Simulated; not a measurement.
Start of a relaxation of BiTe₃:

```cif
data_structure
_symmetry_space_group_name_H-M 'P4mm'
_symmetry_Int_Tables_number 99
_cell_length_a 4.7411
_cell_length_b 4.7411
_cell_length_c 7.2564
_cell_angle_alpha 90.000
_cell_angle_beta 90.000
_cell_angle_gamma 90.000
_cell_volume 163.11
loop_
_atom_site_label
_atom_site_type_symbol
_atom_site_symmetry_multiplicity
_atom_site_Wyckoff_symbol
_atom_site_fract_x
_atom_site_fract_y
_atom_site_fract_z
_atom_site_occupancy
Bi1 Bi 1 a 0.00000 0.00000 0.38118 1
Te1 Te 1 a 0.00000 0.00000 0.12428 1
Te2 Te 1 b 0.50000 0.50000 0.18833 1
Te3 Te 1 a 0.00000 0.00000 0.65869 1
```

Theory: DFT PBE, scalar-relativistic, plane waves, PAW. Cutoff 420 eV, Gaussian smearing, Γ-centred meshes. Cell and atoms relax first on a coarse mesh and then on a finer one. In between, the cell is made exact in the group found at 0.06 Å. In metals the finer mesh still leaves noise of several meV/atom or more. The steps can't lower the symmetry of their start. No spin polarisation.

A guess keeps its type if space group and coordination stay and the shape of the cell changes little (axis ratios within about 15 %, angles within 6°); the volume may change.

Problem. Does it keep its structure type, or change into something else?

Solution. It doesn't keep its type. The symmetry stays P4mm (No. 99). The volume per atom shrinks by 0.6 %, from 40.8 to 40.5 Å³. The shortest distance goes from 1.86 Å (Bi–Te) to 2.60 Å (Te–Te). The ratio c/a of the conventional cell changes by a factor of 1.78. Counting neighbours within 15 % of an atom's shortest distance, the start has Bi 2, Te 1/8 and the end Bi 4, Te 1/4. In detail, at the end Bi is surrounded by 4 Te at 3.09 Å and 1 Te at 3.57 Å; Te on its first site is surrounded by 1 Te at 2.60 Å; Te on its second site has 4 Bi at 3.09 Å; 1 more site not described.

```yaml
crystal:
  lattice:
    - [3.90353, 0.00000, 0.00000]
    - [0.00000, 3.90353, 0.00000]
    - [0.00000, 0.00000, 10.64255]
  atoms:
    - { symbol: Bi, position: [0.00000, 0.00000, 0.39209] }
    - { symbol: Te, position: [0.00000, 0.00000, 0.97168] }
    - { symbol: Te, position: [0.50000, 0.50000, 0.26110] }
    - { symbol: Te, position: [0.00000, 0.00000, 0.72761] }
```

Formation energies are uncorrected and refer to the elements' standard structures at the same level.

Problem. At what energy does it end?

Solution. +0.18 eV/atom. It can't be a ground state, since the elements alone are lower.

The last run used a 12×12×6 mesh (in the run's order of axes) for its 4-atom cell and Gaussian smearing of 0.10 eV. Weakly bound directions are ill-defined at this level, which has no dispersion term. Spin–orbit coupling, which can matter for Bi and Te, is left out. An odd number of electrons in the primitive cell allows no gap without spin; a larger cell or a magnetic state could open one. The cell is a metal run without spin; a magnetic state may lie lower. The reference form of Te is held partly by dispersion forces, which this level lacks. A structure relaxed within its symmetry needn't be a true minimum. Another cell of BiTe3 relaxed alike, in R3m (a Materials Project cell), lies 133 meV/atom lower, so this cell isn't the stable form at this level.

In counts of neighbours, a slash parts the counts of unlike sites.

Wall-clock times with 4 atoms in the input, where recorded: PBE single point, 6.4 s; PBE cell relaxation (3 runs), 1.7 to 8.3 min each. They ran on one thread of Intel Xeon Platinum 8488C (Sapphire Rapids). Launch command: `dft run input.yaml --threads 1 --pin off --max-ram 2560MiB --backend cpu --events-out ev --progress --plain --runs-dir out`. The times give a sense of scale, and aren't a controlled comparison. The hosts were shared, and the program was a development build.
